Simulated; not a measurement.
# CuRhO2: properties at the relaxed cell

The task here is to estimate one member of a computed series from the others.

Computed with an electronic-structure code (DFT PBE, scalar-relativistic, plane waves, PAW, unless a step's input says otherwise).

2 further runs of the same task are left out: 2 set aside as unsound or not needed.

## Starting point

It takes space group R-3m (No. 166, trigonal). The conventional cell has a = 3.122 Å, b = 3.122 Å, c = 17.117 Å, α = 90.00°, β = 90.00°, γ = 120.00°. Around Cu (site symmetry -3m) lie 2 O at 1.85 Å. Rh (site symmetry -3m) has 6 O at 2.06 Å as nearest neighbours. Around O (site symmetry 3m) lie 1 Cu at 1.85 Å and 3 Rh at 2.06 Å.

As a file:

```cif
data_structure
_symmetry_space_group_name_H-M 'R-3m:H'
_symmetry_Int_Tables_number 166
_cell_length_a 3.1222
_cell_length_b 3.1222
_cell_length_c 17.1174
_cell_angle_alpha 90.000
_cell_angle_beta 90.000
_cell_angle_gamma 120.000
_cell_volume 144.51
loop_
_atom_site_label
_atom_site_type_symbol
_atom_site_symmetry_multiplicity
_atom_site_Wyckoff_symbol
_atom_site_fract_x
_atom_site_fract_y
_atom_site_fract_z
_atom_site_occupancy
Cu1 Cu 3 a 0.00000 0.00000 0.00000 1
Rh1 Rh 3 b 0.66667 0.33333 0.83333 1
O1 O 6 c 0.33333 0.66667 0.77454 1
```

This cell was relaxed beforehand with the same method: volume 12.04 Å³/atom, gap on the mesh 0.68 eV.

The first run:

The input, input.yaml:

```yaml
crystal:
  lattice:
    - [1.5453549171, 0.8922110774, 5.6481561207]
    - [-1.5453549171, 0.8922110774, 5.6481561207]
    - [0.0, -1.7844221548, 5.6481561207]
  atoms:
    - { symbol: Cu, position: [0.0, 0.0, 0.0] }
    - { symbol: Rh, position: [0.5, 0.5, 0.5] }
    - { symbol: O, position: [0.1078726729, 0.1078726729, 0.1078726729] }
    - { symbol: O, position: [0.8921273271, 0.8921273271, 0.8921273271] }
basis:
  ecutwfc: 420
kpoints:
  mp_grid: { grid: [12, 12, 12] }
hamiltonian:
  xc: pbe
scf:
  occupations: { method: gaussian, width: 0.02 }
output:
  forces: true
  stress: true
  eigenvalues: true
relax:
  adjacent_minimum: "off"
  f_tol: 0.01
  max_steps: 30
  cell: { stress_tol: 0.1, fix: [volume] }
```

On the command line:

```console
$ dft run input.yaml --threads 1 --pin off --max-ram 2560MiB --backend cpu --events-out ev --progress --plain --runs-dir out
```

Among the steps run: Volume × 0.97; The cell scaled to 1.03 of its volume; The cell scaled to 0.94 of its volume; Volume × 1.06; Point at V/V0 = 0.91; The cell scaled to 1.10 of its volume; Point at V/V0 = 0.88.

One table of the session follows, with a row left open; its other results are not shown here.

It belongs to the step «Equation of state». 

```
volume (Å³/atom)  energy above the lowest point (meV/atom)  pressure (GPa)  gap on the mesh (eV)
          10.598                                     101.8           24.80                  0.80
          10.959                                      54.5           17.34                  0.77
          11.320                                      23.1           10.76                  0.75
          11.681                                         ?               ?                     ?
          12.043                                       0.0           -0.01                  0.68
          12.404                                       5.0           -4.33                  0.64
          12.765                                      19.0           -8.03                  0.60
          13.247                                      49.5          -12.14                  0.54
```

Q: Estimate the row for volume (Å³/atom) = 11.681 from the others.

Worked estimate for «energy above the lowest point (meV/atom)». A straight line through the neighbours (11.320, 23.1) and (12.043, 0.0) gives 23.1 + (0.0 − 23.1) × (11.681 − 11.320) / (12.043 − 11.320) = 11.6; a parabola fitted to 4 rows on both sides gives 5.5.

As computed: energy above the lowest point (meV/atom): 5.5; pressure (GPa): 5.01; gap on the mesh (eV): 0.72. In «energy above the lowest point (meV/atom)» the line misses by +6.1 and the parabola by 0.0.

To keep in mind: The absorption edge (1.2 eV along x) is to be set beside the least direct gap on the SCF mesh, 1.03 eV; the indirect gap of 0.68 eV gives no absorption without phonons.

Timing: 9 of the runs behind this (inputs of 4 atoms) took 1.7 to 13 min of wall time each (median 2.3 min), on one thread of Arm Neoverse N1. Among them: PBE cell relaxation, 1.8 min; PBE fixed-volume relaxation (7 runs), 1.7 to 2.9 min each. The times give a sense of scale, and aren't a controlled comparison. The hosts were shared, so the times are rough. The program was a development build.
